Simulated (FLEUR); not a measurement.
# YN (Fm-3m) in FLEUR: a series of runs, part 2 of 2

FLEUR MaX-R8.1 (later development tree).

### 3 Equation of state, Wu-Cohen GGA, 13.63 Å³/atom (volume scaled by 0.94)

Changes to inp.xml since step 2:

```diff
@@ -6,3 +6,3 @@
    <calculationSetup>
-      <cutoffs Kmax="4.29" Gmax="13.3" GmaxXC="13.3" numbands="0"/>
+      <cutoffs Kmax="4.42" Gmax="13.7" GmaxXC="13.7" numbands="0"/>
       <scfLoop itmax="60" minDistance="0.00001" maxIterBroyd="15" imix="Anderson" alpha="0.05" precondParam="0.0" spinf="2.0" sdNocoIR="T"/>
@@ -24,3 +24,3 @@
       <xi:include xmlns:xi="http://www.w3.org/2001/XInclude" href="sym.xml"> </xi:include>
-      <bulkLattice scale="1.0">
+      <bulkLattice scale="0.9795861087">
          <bravaisMatrix>
@@ -34,3 +34,3 @@
       <species name="Yttrium (Y)" element="Y" atomicNumber="39">
-         <mtSphere radius="2.59" gridPoints="857" logIncrement="0.015"/>
+         <mtSphere radius="2.51" gridPoints="857" logIncrement="0.015"/>
          <atomicCutoffs lmax="10" lnonsphr="10"/>
@@ -50,3 +50,3 @@
       <species name="Nitrogen (N)" element="N" atomicNumber="7">
-         <mtSphere radius="1.68" gridPoints="555" logIncrement="0.019"/>
+         <mtSphere radius="1.63" gridPoints="555" logIncrement="0.019"/>
          <atomicCutoffs lmax="8" lnonsphr="8"/>
```

Potentials or basis: all-electron, FLAPW.

Launch:

```
$ inpgen -f crystal.txt -profile fastHighL
$ # inp.xml edited to the form shown
$ fleur_MPI
```

Wall time 34 s (1 thread of Arm Neoverse V1, shared host); peak memory 0.08 GiB.

The run converged. Its results:

```yaml
Free_energy: -93605.4487 eV
Band_gap_on_the_k_mesh: 0.06 eV, indirect (least direct gap 0.40 eV)
Valence_electrons_inside_the_program's_atomic_spheres: Y 8.86; N 4.01 (radii Y 2.51, N 1.63 bohr)
```

Caveat: an odd mesh through Γ misses points on the zone boundary, where band edges often lie.

### 4 Equation of state, Wu-Cohen GGA, 13.92 Å³/atom (volume scaled by 0.96)

Changes to inp.xml since step 3:

```diff
@@ -24,3 +24,3 @@
       <xi:include xmlns:xi="http://www.w3.org/2001/XInclude" href="sym.xml"> </xi:include>
-      <bulkLattice scale="0.9795861087">
+      <bulkLattice scale="0.9864848297">
          <bravaisMatrix>
```

Launch:

```
$ inpgen -f crystal.txt -profile fastHighL
$ # inp.xml edited to the form shown
$ fleur_MPI
```

Wall time 34 s (1 thread of Arm Neoverse V1, shared host); peak memory 0.08 GiB.

It converged, with:

```yaml
Free_energy: -93605.4761 eV
Band_gap_on_the_k_mesh: 0.10 eV, indirect (least direct gap 0.46 eV)
Valence_electrons_inside_the_program's_atomic_spheres: Y 8.83; N 4.00 (radii Y 2.51, N 1.63 bohr)
```

Caveat: an odd mesh through Γ misses points on the zone boundary, where band edges often lie.

### 5 Equation of state, Wu-Cohen GGA, 14.50 Å³/atom

Changes to inp.xml since step 4:

```diff
@@ -24,3 +24,3 @@
       <xi:include xmlns:xi="http://www.w3.org/2001/XInclude" href="sym.xml"> </xi:include>
-      <bulkLattice scale="0.9864848297">
+      <bulkLattice scale="1.0000000000">
          <bravaisMatrix>
```

Launch:

```
$ inpgen -f crystal.txt -profile fastHighL
$ # inp.xml edited to the form shown
$ fleur_MPI
```

Wall time 35 s (1 thread of Arm Neoverse V1, shared host); peak memory 0.08 GiB.

It converged, with:

| Quantity | Value |
| --- | --- |
| Free energy | -93605.4881 eV |
| Band gap on the k mesh | 0.17 eV, indirect (least direct gap 0.58 eV) |
| Valence electrons inside the program's atomic spheres | Y 8.77; N 3.97 (radii Y 2.51, N 1.63 bohr) |

Caveat: an odd mesh through Γ misses points on the zone boundary, where band edges often lie.

### 6 Equation of state, Wu-Cohen GGA, 15.08 Å³/atom (volume scaled by 1.04)

Changes to inp.xml since step 5:

```diff
@@ -24,3 +24,3 @@
       <xi:include xmlns:xi="http://www.w3.org/2001/XInclude" href="sym.xml"> </xi:include>
-      <bulkLattice scale="1.0000000000">
+      <bulkLattice scale="1.0131594038">
          <bravaisMatrix>
```

Potentials or basis: all-electron, FLAPW.

Launch:

```
$ inpgen -f crystal.txt -profile fastHighL
$ # inp.xml edited to the form shown
$ fleur_MPI
```

Wall time 36 s (1 thread of Arm Neoverse V1, shared host); peak memory 0.08 GiB.

It converged, with:

```
Free energy                                           : -93605.4524 eV
Band gap on the k mesh                                : 0.24 eV, indirect (least direct gap 0.67 eV)
Valence electrons inside the program's atomic spheres : Y 8.71; N 3.94 (radii Y 2.51, N 1.63 bohr)
```

Caveat: an odd mesh through Γ misses points on the zone boundary, where band edges often lie.

### 7 Equation of state, Wu-Cohen GGA, 15.37 Å³/atom (volume scaled by 1.06)

Changes to inp.xml since step 6:

```diff
@@ -24,3 +24,3 @@
       <xi:include xmlns:xi="http://www.w3.org/2001/XInclude" href="sym.xml"> </xi:include>
-      <bulkLattice scale="1.0131594038">
+      <bulkLattice scale="1.0196128224">
          <bravaisMatrix>
```

Launch:

```
$ inpgen -f crystal.txt -profile fastHighL
$ # inp.xml edited to the form shown
$ fleur_MPI
```

It took 39 s on 1 thread of Arm Neoverse V1, shared host; peak memory 0.08 GiB.

The run converged. Its results:

```
Free energy                                           : -93605.4195 eV
Band gap on the k mesh                                : 0.27 eV, indirect (least direct gap 0.71 eV)
Valence electrons inside the program's atomic spheres : Y 8.69; N 3.93 (radii Y 2.51, N 1.63 bohr)
```

Caveat: an odd mesh through Γ misses points on the zone boundary, where band edges often lie.

### 8 Equation of state, Wu-Cohen GGA

This step only gathers the single runs of the series.

What came out:

```
Equilibrium volume                      : 14.34 Å³/atom
Bulk modulus                            : 172 GPa
Pressure derivative of the bulk modulus : 4.2 (rough: it moves with the points fitted)
```

Energy against volume, from the lowest point:
```
volume (Å³/atom)  energy (meV/atom)
          13.630              19.70
          13.920               6.01
          14.500               0.00
          15.080              17.86
          15.370              34.32
```

### 9 Band structure, Wu-Cohen GGA, spin-orbit coupling, no magnetisation

Changes to inp.xml since step 7:

```diff
@@ -6,3 +6,3 @@
    <calculationSetup>
-      <cutoffs Kmax="4.42" Gmax="13.7" GmaxXC="13.7" numbands="0"/>
+      <cutoffs Kmax="4.29" Gmax="13.3" GmaxXC="13.3" numbands="all"/>
       <scfLoop itmax="60" minDistance="0.00001" maxIterBroyd="15" imix="Anderson" alpha="0.05" precondParam="0.0" spinf="2.0" sdNocoIR="T"/>
@@ -11,3 +11,3 @@
       <magnetism jspins="1"/>
-      <soc l_soc="F" theta="0.0" phi="0.0" spav="F"/>
+      <soc l_soc="T" theta="0.0" phi="0.0" spav="F"/>
       <expertModes spex="0" secvar="F"/>
@@ -24,3 +24,3 @@
       <xi:include xmlns:xi="http://www.w3.org/2001/XInclude" href="sym.xml"> </xi:include>
-      <bulkLattice scale="1.0196128224">
+      <bulkLattice scale="1.0">
          <bravaisMatrix>
@@ -34,3 +34,3 @@
       <species name="Yttrium (Y)" element="Y" atomicNumber="39">
-         <mtSphere radius="2.51" gridPoints="857" logIncrement="0.015"/>
+         <mtSphere radius="2.59" gridPoints="857" logIncrement="0.015"/>
          <atomicCutoffs lmax="10" lnonsphr="10"/>
@@ -50,3 +50,3 @@
       <species name="Nitrogen (N)" element="N" atomicNumber="7">
-         <mtSphere radius="1.63" gridPoints="555" logIncrement="0.019"/>
+         <mtSphere radius="1.68" gridPoints="555" logIncrement="0.019"/>
          <atomicCutoffs lmax="8" lnonsphr="8"/>
```

File crystal.txt:

```
YN
&input cartesian=F /
0.0000000000  2.4385000000  2.4385000000
2.4385000000  0.0000000000  2.4385000000
2.4385000000  2.4385000000  0.0000000000
1.8897261246
1.0 1.0 1.0

2
39 0.0000000000  0.0000000000  0.0000000000
7 0.5000000000  0.5000000000  0.5000000000

&soc 0.0 0.0 /
&kpt div1=7 div2=7 div3=7 gamma=T /
```

Changes to inp.xml (bands) since step 2:

```diff
@@ -6,3 +6,3 @@
    <calculationSetup>
-      <cutoffs Kmax="4.29" Gmax="13.3" GmaxXC="13.3" numbands="0"/>
+      <cutoffs Kmax="4.29" Gmax="13.3" GmaxXC="13.3" numbands="all"/>
       <scfLoop itmax="60" minDistance="0.00001" maxIterBroyd="15" imix="Anderson" alpha="0.05" precondParam="0.0" spinf="2.0" sdNocoIR="T"/>
@@ -11,3 +11,3 @@
       <magnetism jspins="1"/>
-      <soc l_soc="F" theta="0.0" phi="0.0" spav="F"/>
+      <soc l_soc="T" theta="0.0" phi="0.0" spav="F"/>
       <expertModes spex="0" secvar="F"/>
```

Potentials or basis: all-electron, FLAPW.

Launch:

```
$ inpgen -f crystal.txt -profile fastHighL
$ # inp.xml edited to the form shown
$ fleur_MPI
$ fleur_MPI   # second run, on inp.xml (bands)
```

It took 18 min on 1 thread of Arm Neoverse V1, shared host; peak memory 0.28 GiB.

Results (log left out):

| Quantity | Value |
| --- | --- |
| Free energy | -93605.5546 eV |
| Band gap on the k mesh | 0.19 eV, indirect (least direct gap 0.57 eV) |
| Band gap along the path | 0.09 eV, indirect (least direct gap 0.44 eV) |
| Valence electrons inside the program's atomic spheres | Y 8.95; N 4.12 (radii Y 2.59, N 1.68 bohr) |

Levels at the corners of the path, in eV from the valence-band top:
```
point  band 13  band 14  band 15  band 16  band 17  band 18  band 19  band 20
    Γ     0.00     0.00     0.00     0.00     3.07     3.07     3.07     3.07
    X    -0.44    -0.44    -0.35    -0.35     0.09     0.09     6.89     6.89
    W    -1.64    -1.64    -1.51    -1.51     3.95     3.95     3.98     3.98
    K    -1.61    -1.61    -1.33    -1.33     2.40     2.40     6.26     6.26
    Γ     0.00     0.00     0.00     0.00     3.07     3.07     3.07     3.07
    L    -2.30    -2.30    -2.30    -2.30     5.69     5.69     6.37     6.37
    U    -1.61    -1.61    -1.33    -1.33     2.40     2.40     6.26     6.26
    W    -1.64    -1.64    -1.51    -1.51     3.95     3.95     3.98     3.98
    L    -2.30    -2.30    -2.30    -2.30     5.69     5.69     6.37     6.37
    K    -1.61    -1.61    -1.33    -1.33     2.40     2.40     6.26     6.26
    U    -1.61    -1.61    -1.33    -1.33     2.40     2.40     6.26     6.26
    X    -0.44    -0.44    -0.35    -0.35     0.09     0.09     6.89     6.89
```

Core levels (eV from the Fermi level):
```
atom                                                                                                                             levels
 1 Y  1s1/2 -16849.7, 2s1/2 -2302.1, 2p1/2 -2101.3, 2p3/2 -2024.6, 3s1/2 -360.9, 3p1/2 -287.0, 3p3/2 -275.0, 3d3/2 -144.9, 3d5/2 -142.7
 2 N                                                                                                                       1s1/2 -374.2
```

Caveat: the mesh misses the band edges, which the band path finds closer together.

### 10 The runs side by side

```csv
task,spin,k mesh,gmax,muffin-tin radii,max iterations,mixing factor,mixer,kmax,gap on the mesh (eV)
band structure,off,9 × 9 × 9,13.3 1/bohr,"Y 2.59, N 1.68 bohr",60,0.05,Anderson,4.29 1/bohr,0.17
equation of state,off,9 × 9 × 9,13.7 1/bohr,"Y 2.51, N 1.63 bohr",-,-,-,4.42 1/bohr,-
band structure,"SOC, no magnetisation",7 × 7 × 7,13.3 1/bohr,"Y 2.59, N 1.68 bohr",60,0.05,Anderson,4.29 1/bohr,0.19
```

Alike in all rows: level Wu-Cohen GGA; potentials or basis all-electron, FLAPW; cell as given; smearing fermi-dirac 0.05 eV.

Caveats: the mesh misses the band edges, which the band path finds closer together (some runs).

Compare energies only between runs with the same functional and basis.
